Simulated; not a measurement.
## YTe: pressure against volume

A database entry relaxed whole under r2SCAN (Fm-3m):

```
CELL_PARAMETERS angstrom
0.00000 3.08339 3.08339
3.08339 0.00000 3.08339
3.08339 3.08339 0.00000
ATOMIC_POSITIONS crystal
Y 0.50000 0.50000 0.50000
Te 0.00000 0.00000 0.00000
```

The cell was scaled uniformly, its shape held, and the atoms relaxed at each volume with plane-wave PAW DFT (r2SCAN, 500 eV, 9×9×9 Γ-centred mesh, fermi-dirac occupations of width 0.100 eV; no spin, no spin-orbit coupling). One row is withheld.

```tsv
volume (Å³/atom)	energy over the lowest (meV/atom)	pressure (GPa)
27.556	23.6	4.66
28.142	10.0	2.94
28.729	?	?
29.315	0.0	0.02
29.901	2.5	-1.23
30.487	9.3	-2.34
31.074	20.1	-3.35
```

Problem. Fit the pressures of the other rows to the third-order Birch-Murnaghan form.

Solution. With f = [(V₀/V)^(2/3) − 1]/2 and P = 3B₀f(1 + 2f)^(5/2)[1 + 3(B₀′ − 4)f/2], least squares gives V₀ = 29.32 Å³ an atom, B₀ = 65.5 GPa and B₀′ = 4.3; the rows miss the fit by less than 0.01 GPa. The slope of the energies differs from these pressures by 0.08 GPa, since they are taken to zero smearing while pressures follow the free energy.

Problem. What does the withheld row hold?

Solution. The fit gives 1.40 GPa at 28.729 Å³; the run gave 1.40 GPa and 2.3 meV an atom.

Caveats: the shape of the cell was held; 0 K, fixed nuclei; the symmetry was kept, and this need not be the phase that is stable at 0 K; one mesh for all volumes; the relaxed cell lies far from the entry, by an error of the functional or of the entry; pressure is positive in compression.

Run times: 8 timed runs behind this (inputs of 2 atoms) needed 6 to 12 s of wall time each (median 6.6 s), on 2 threads of Intel Xeon Platinum 8488C (Sapphire Rapids). Launch command: `dft run input.yaml --threads 2 --pin off --max-ram 5632MiB --backend cpu --events-out ev --progress --plain --runs-dir out`. The hosts were shared, so the times are rough. The program was a development build.
